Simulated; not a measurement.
Runs of the program on ZrTiN2. It takes space group R-3m (No. 166, trigonal). Conventional cell: a = 3.148 Å, b = 3.148 Å, c = 15.354 Å, α = 90.00°, β = 90.00°, γ = 120.00°. Zr (site symmetry -3m) has 6 N at 2.28 Å as nearest neighbours. Around Ti (site symmetry -3m) lie 6 N at 2.17 Å. N (site symmetry 3m) has 3 Ti at 2.17 Å and 3 Zr at 2.28 Å as nearest neighbours. The cell comes from a database or a generator and needn't be the stable form of this composition.

```csv
share of exact exchange,gap on the mesh (eV),pressure (GPa),largest force (eV/Å)
0.15,none,-7.1,0.17
0.1,none,(c),0.19
0.4,none,-13.6,0.09
0.05,none,-4.3,0.20
0.25,none,-9.8,0.14
0.3,none,-11.1,(b)
0.5,none,-16.1,0.05
0.2,none,(a),0.16
```

Alike in all rows: task single point; level HSE06 form with a typed share of exact exchange; potentials or basis built-in PAW; no spin polarisation; cell as given; k mesh 5 × 5 × 5; cutoff (eV) 420; smearing fermi-dirac 0.05 eV; the mesh is coarse, so values aren't converged.

Question: Fill in the values left out.

Answer: (a) -8.4; (b) 0.12; (c) -5.7.

Caveats: all runs use coarse meshes; the PAW data sets come from PBE, with cores solved anew for the run's functional, which leaves a small shift of forces and pressure; the thresholds are loose for stress.

A k mesh can miss the band edges, and the runs leave out spin-orbit coupling on Zr.

A gap of «none» marks a metal or a gap under the smearing width.

Cost: 8 timed runs behind this (inputs of 4 atoms) needed 47 to 55 s of wall time each (median 52 s), on 2 threads of Arm Neoverse N1 or Intel Xeon at 2.7 GHz. Launch command: `dft run input.yaml --threads 2 --pin off --max-ram 5632MiB --backend cpu --events-out ev --progress --plain --runs-dir out`. The hosts were shared with other jobs. The program was a development build.
